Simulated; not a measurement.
**In₂Si₂O₇: gradients before and after relaxing the atoms**

Start: an entry of the Crystallography Open Database (COD), taken as it stands.

Space group C2/m (No. 12); a = 6.6260, b = 8.6040, c = 4.7070 Å, β = 102.94°.

```
site  Wyckoff  site symmetry       x       y       z
  In       4g              2  0.5000  0.8077  0.0000
  Si       4i              m  0.2203  0.0000  0.4101
  O5       2c            2/m  0.0000  0.0000  0.5000
  O6       4i              m  0.3902  0.0000  0.7177
  O8       8j              1  0.2348  0.1564  0.2183
```

One atom of each set is listed; the run and its k-mesh use a cell of 11 atoms with edges of 5.43, 5.43, 4.71 Å.

All values are calculated (DFT, PBE, plane waves and PAW (field gradients read without the response of the frozen cores, which leaves them typically 4 to 6 % off), scalar-relativistic, 420 eV cutoff, Γ-centred 5×5×5 k-points, Fermi–Dirac smearing 0.02 eV), not measured.

The largest force at the start is 0.16 eV/Å. Relaxing the ions at fixed cell moves them by 0.020 Å at most (atom 9, O) and 0.015 Å rms. End positions:

In (0.5000, 0.8063, 0.0000)
Si (0.2218, 0.0000, 0.4110)
O5 (0.0000, 0.0000, 0.5000)
O6 (0.3921, 0.0000, 0.7190)
O8 (0.2370, 0.1575, 0.2214)

| site | moved (Å) | first shell before | first shell after | V_zz before (10²¹ V/m²) | η before |
| --- | --- | --- | --- | --- | --- |
| In | 0.012 | 6 O at 2.11–2.25 Å | 6 O at 2.11–2.24 Å | 8.51 | 0.19 |
| Si | 0.010 | 4 O at 1.61–1.64 Å | 4 O at 1.62–1.64 Å | 1.71 | 0.55 |
| O5 | 0.000 | 2 Si at 1.61 Å, angle 180° | 2 Si at 1.62 Å, angle 180° | 9.71 | 0.14 |
| O6 | 0.013 | 1 Si at 1.62 Å, 2 In at 2.14 Å | 1 Si at 1.63 Å, 2 In at 2.15 Å | -8.09 | 0.46 |
| O8 | 0.020 | 1 Si at 1.64 Å, 2 In at 2.11–2.25 Å | 1 Si at 1.64 Å, 2 In at 2.11–2.24 Å | -7.63 | 0.58 |

(1) What are V_zz and η after the relaxation?

## Answers

(1) 

```tsv
site	V_zz after	η after	change of V_zz
In	8.27	0.24	-0.24
Si	1.81	0.45	+0.10
O5	9.88	0.12	+0.17
O6	-7.97	0.46	+0.12
O8	-7.61	0.58	+0.02
```

The largest change of V_zz is on In, from 8.51 to 8.27. In per cent, |V_zz| changes by -3 on In, +6 on Si, -1 to +2 on O (all sites that start above 0.5).

Without spin–orbit coupling (the program notes it for In) the gradients can shift by some per cent, and by up to a factor of two, as the program warns.
Before: At this cell the PBE pressure is 8 GPa, so with PBE the cell would grow if it were relaxed.
After: At this cell the PBE pressure is 7 GPa, so with PBE the cell would grow if it were relaxed.

Run times: of two timed runs behind this (inputs of 11 atoms), the shorter needed 13 s of wall time and the longer 33 s, on one thread of Intel Xeon Platinum 8375C (Ice Lake). Launch command: `dft run input.yaml --threads 1 --pin off --max-ram 3072MiB --backend cpu --events-out ev --progress --plain --runs-dir out`. The hosts were shared, so the times are rough. The program was a development build.
